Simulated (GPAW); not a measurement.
## SrC2 in GPAW: the effect of target pressure

SrC2:

```xyz
3
Lattice="-2.0572 2.0572 3.3830 2.0572 -2.0572 3.3830 2.0572 2.0572 -3.3830" Properties=species:S:1:pos:R:3 pbc="T T T"
Sr    0.0000    0.0000    0.0000
C     0.0000    0.0000    3.9784
C     0.0000    0.0000    2.7876
```

Alike in all runs:

```yaml
Program: GPAW 26.7.0
Task: relaxation of cell and atoms
Functional: PBEsol
Potentials_or_basis: PAW data sets generated in the run's folder for this functional
Cutoff: 800 eV
Basis: pw
k_mesh: 6 × 6 × 6
Occupations: fermi-dirac, width 0.05 eV
Spin: no spin polarisation
```

Each run relaxes the cell or the atoms first.

```csv
target pressure,target pressure,relaxed volume (Å³/atom),gap on the mesh (eV)
0 GPa,-,18.49,1.46
2 GPa,2 GPa,17.83,1.33
5 GPa,5 GPa,17.05,1.16
10 GPa,10 GPa,16.06,0.90
20 GPa,20 GPa,?,?
30 GPa,30 GPa,13.70,0.09
```

**Question.** What does the run with target pressure 20 GPa give?

**Answer.** Relaxed volume 14.67 Å³/atom; gap on the mesh 0.46 eV.

Worked out: In Murnaghan's law V^(-B') rises as a straight line in P. The other rows fit best with B' = 3.9, V0 = 18.49 Å³/atom and B0 = 53 GPa, which gives 14.65 Å³/atom at 20 GPa, against the run's 14.67. A parabola through the other rows of the gap on the mesh, of slope -0.0403 eV per GPa there, gives 0.44 eV, against the run's 0.46.

Caveats: the real-space grid changes only in steps as the cell moves; the volume moved by over 15 % at a fixed basis, so the end points are rough (some runs).

A k mesh can miss the band edges.

Timing: 6 timed runs behind this (PBEsol cell relaxation; inputs of 3 atoms) took 4.7 to 6.7 min of wall time each (median 5.4 min), on one thread of Arm Neoverse V1. The hosts were shared with other jobs, which can slow a run.
